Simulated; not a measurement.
The system is ScF3.

```
Sc F
1.0
     4.01245    0.00000    0.00000
     0.00000    4.01245    0.00000
     0.00000    0.00000    4.01245
Sc F
1 3
Direct
  0.00000 0.00000 0.00000
  0.00000 0.00000 0.50000
  0.00000 0.50000 0.00000
  0.50000 0.00000 0.00000
```

Base run:

- Program: an electronic-structure code
- Functional: PBE
- Potentials or basis: built-in PAW
- Cutoff: 420 eV (not typed: the program's choice for these potentials)
- k mesh: 7 × 7 × 7
- Occupations: fermi-dirac, width 0.05 eV
- Spin: no spin polarisation
- Hubbard terms: Sc d U = 4.5 eV

Its results: band gap on the k mesh 7.48 eV, indirect (least direct gap 8.01 eV); pressure 7.2 GPa.

**Question.** The run is repeated on the same cell with these changes: functional from PBE to r2SCAN; cutoff from 420 eV (not typed: the program's choice for these potentials) to 500 eV (not typed: the program's choice for these potentials). What comes out?

**Answer.** Band gap on the k mesh 8.27 eV, indirect (least direct gap 8.80 eV); pressure 5.0 GPa.

r2SCAN gives the wider gap, since meta-GGAs in the generalised Kohn-Sham scheme recover part of the derivative discontinuity.

Caveats: the PAW data sets come from PBE, with cores solved anew for the run's functional, which leaves a small shift of forces and pressure (some runs).

A k mesh can miss the band edges.

Wall time of the runs with 4 atoms in the input: PBE+U band structure, 3.5 s; r2SCAN+U band structure, 8.1 s. They ran on 2 threads of Arm Neoverse V1. Launch command: `dft run input.yaml --threads 2 --pin off --max-ram 5120MiB --backend cpu --events-out ev --progress --plain --runs-dir out`. Each time covers all that its run computed. The hosts were shared, and the program was a development build.
